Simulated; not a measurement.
Structure from Materials Project entry mp-570632 (possibly hypothetical), not relaxed further.

A run on ScBi: DFT, r2SCAN, all-electron LAPW, scalar-relativistic. The input:

```yaml
crystal:
  lattice:
    - [0.0, 3.0120973178, 3.0120973178]
    - [3.0120973178, 0.0, 3.0120973178]
    - [3.0120973178, 3.0120973178, 0.0]
  atoms:
    - { symbol: Sc, position: [0.5, 0.5, 0.5] }
    - { symbol: Bi, position: [0.0, 0.0, 0.0] }
kpoints:
  mp_grid: { grid: [10, 10, 10] }
scf:
  occupations: { method: fermi_dirac, width: 0.08 }
hamiltonian:
  xc: r2scan
  pseudopotentials:
    kind: all_electron
    lapw: { basis_error: 0.0005, muffin_tin_radii: { Sc: 1.687, Bi: 1.687 } }
output:
  forces: true
  stress: true
  eigenvalues: true
```

**Question.** Did this run give a result to trust?

**Answer.** No. The input was rejected before any iteration. The typed spheres overlap: twice 1.687 Å exceeds the shortest distance, 3.012 Å; smaller radii, or none typed, cure it. It says:
```
Error: `kind: all_electron` solves this crystal on LAPW (the input types lapw, or this build lists no dataset of some species for it), and no LAPW basis is found for it: the given muffin-tin radii of Sc and Bi, or the smallest supported ones, add up to 3.374 Å, and 3.012 Å are free between these atoms; give smaller radii, or leave one out; where each species has a listed dataset, leave lapw and dirac_shells out and run without spin–orbit coupling, or set another kind (and leave the keys of all_electron out)
```
 The same cell converged in the base run, which differs by not having this change: all sphere radii typed as 1.687 A.
